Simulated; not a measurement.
# Course of a relaxation: Sr2FeO4

A trial structure of Sr2FeO4 was built thus: random cell by space group and Wyckoff sites (P6/mmm, No. 191). Its size is a rough estimate.

```
Sr Fe O
1.0
     5.01438    0.00000    0.00000
    -2.50719    4.34258    0.00000
     0.00000    0.00000    5.84778
Sr Fe O
2 1 4
Direct
  0.33333 0.66667 0.50000
  0.66667 0.33333 0.50000
  0.00000 0.00000 0.00000
  0.00000 0.00000 0.37901
  0.00000 0.00000 0.62099
  0.33333 0.66667 0.00000
  0.66667 0.33333 0.00000
```

Theory: DFT PBE, scalar-relativistic, plane waves, PAW. Cutoff 420 eV, Gaussian smearing, Γ-centred meshes. Cell and atoms relax first on a coarse mesh and then on a finer one. In between, the cell is made exact in the group found at 0.06 Å. In metals the finer mesh still leaves noise of several meV/atom or more. The steps can't lower the symmetry of their start. Collinear spin, starting moments Fe 4.0 μB.

Steps on the 6×6×4 mesh (7 atoms, 13 steps). The free energy counts from the last step; the plane-wave basis is renewed at times, which shifts energy and pressure.

```
step  ΔF (meV/atom)  V (Å³/atom)  P (GPa)  largest force component (eV/Å)
   1          594.3        18.19    -8.87                           5.077
   2          397.6        16.84    -6.82                           5.644
   3          145.7        15.83    -3.03                           4.605
   4          104.8        15.10    10.93                           3.757
   5           22.1        15.71    -0.96                           1.527
   6           16.9        15.78    -2.81                           1.571
   7            1.0        15.49    -1.27                           0.314
   8            0.4        15.45    -1.18                           0.240
   9           -3.4        14.92     0.35                           0.014
  10           -3.2        15.01    -0.01                           0.008
  11            0.2        15.01    -0.44                           0.011
  12           -0.3        14.89     0.01                           0.002
  13            0.0        14.89    -0.02                           0.002
```

The relaxed structure, after a last relaxation on the converged mesh:

```cif
data_structure
_symmetry_space_group_name_H-M 'P6/mmm'
_symmetry_Int_Tables_number 191
_cell_length_a 4.7251
_cell_length_b 4.7251
_cell_length_c 5.3983
_cell_angle_alpha 90.000
_cell_angle_beta 90.000
_cell_angle_gamma 120.000
_cell_volume 104.38
loop_
_atom_site_label
_atom_site_type_symbol
_atom_site_symmetry_multiplicity
_atom_site_Wyckoff_symbol
_atom_site_fract_x
_atom_site_fract_y
_atom_site_fract_z
_atom_site_occupancy
Sr1 Sr 2 d 0.33333 0.66667 0.50000 1
Fe1 Fe 1 a 0.00000 0.00000 0.00000 1
O1 O 2 e 0.00000 0.00000 0.31410 1
O2 O 2 c 0.33333 0.66667 0.00000 1
```

The symmetry stays P6/mmm (No. 191). The volume per atom shrinks by 18.0 %, from 18.2 to 14.9 Å³. The shortest distance goes from 1.42 Å (O–O) to 1.70 Å (Fe–O). The energy falls by about 0.60 eV/atom (the start's value is from the coarse mesh). Sr has 2 O at 2.70 Å, 3 Sr at 2.73 Å and 6 O at 2.91 Å; around Fe lie 2 O at 1.70 Å and 6 O at 2.73 Å; around O on a site of symmetry 6mm lie 1 Fe at 1.70 Å, 1 O at 2.01 Å, 6 Sr at 2.91 Å, 6 O at 3.21 Å and 1 O at 3.39 Å; 1 more site not described.

For Sr2FeO4, the volume per atom is 14.91 Å³. The density is 4.69 g/cm³ and the energy over the elements is −0.63 eV/atom. The gap on the 12×12×8 mesh of the 7-atom cell is 0 eV (a metal) and the net moment per atom is 0.59 μB. The moment by site is Fe 2.7; O 0.4 (×2) μB.

Formation energies are uncorrected and refer to the elements' standard structures at the same level (O₂ as a molecule).

The last run used collinear spin and Gaussian smearing of 0.10 eV. In such compounds of Fe a zero gap at this level may well be an artefact, since no Hubbard U is applied. Another magnetic order may lie lower. Symmetry constrained the relaxation, so the result can be a saddle point. In all, the 3 runs took 4.2 min on 1 thread of Intel(R) Xeon(R) Gold 6455B (Sapphire Rapids), on a shared host. Another cell of Sr2FeO4 relaxed alike, in I4/mmm (a Materials Project cell), lies 1.62 eV/atom lower, so this cell isn't the stable form at this level. Site moments count only spheres around the atoms; the net moment includes the space between them.
